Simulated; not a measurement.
## K₂TiF₆ (P-3m1)

The calculation used DFT PBE+U, scalar-relativistic, plane waves, PAW.

Plane waves to 420 eV, a k mesh through Γ of 6×6×6 on the computed 9-atom cell and Gaussian smearing (0.02 eV); U_eff Ti 4.00 eV on the d shells (Löwdin-orthogonalised atomic orbitals); no spin polarisation.

The structure is relaxed at this level of theory with its symmetry kept. Whether it is the stable form of this composition wasn't checked.

Space group P-3m1 (No. 164). a = 5.856 Å, b = 5.856 Å, c = 4.766 Å, α = 90.00°, β = 90.00°, γ = 120.00°
```json
{"atom": "K", "site": "2d", "symmetry": "3m.", "x": "0.3333", "y": "0.6667", "z": "0.6935"}
{"atom": "Ti", "site": "1a", "symmetry": "-3m.", "x": "0.0000", "y": "0.0000", "z": "0.0000"}
{"atom": "F", "site": "6i", "symmetry": ".m.", "x": "0.1554", "y": "0.8446", "z": "0.2219"}
```

| Item | Value |
| --- | --- |
| Space group | P-3m1 (No. 164) |
| Volume per atom | 15.73 Å³ |
| Kohn–Sham band gap | 5.10 eV, indirect from (0.000, 0.219, -0.312) to Γ |
| Löwdin character of the top 1 eV of the valence band | F 2p 99 % |
| Löwdin character of the lowest 1 eV of the conduction band | Ti 3d 82 %, F 2p 14 % |
| Electron masses at the edge by Cartesian direction of the standard setting (m_e; degenerate bands sorted by energy; no spin-orbit coupling) | x: 9.1; y: 9.1; z: 8.0 |
| Hole masses at the edge by Cartesian direction of the standard setting (m_e; degenerate bands sorted by energy; no spin-orbit coupling) | x: 4.9; y: 22; z: 4.3 |
| Bulk modulus | 24.2 GPa |
| Its pressure derivative | 6.0 |
| Bader charges (e) | K (2 in the cell) 0.91, Ti (1 in the cell) 2.55, F (6 in the cell) -0.73 |

A ferromagnetic start lost its moments in a first run, so spin was left out; other magnetic orders weren't tried.

Cost: 11 runs of about 15 core-minutes in all, on Arm Neoverse V1 (shared hosts).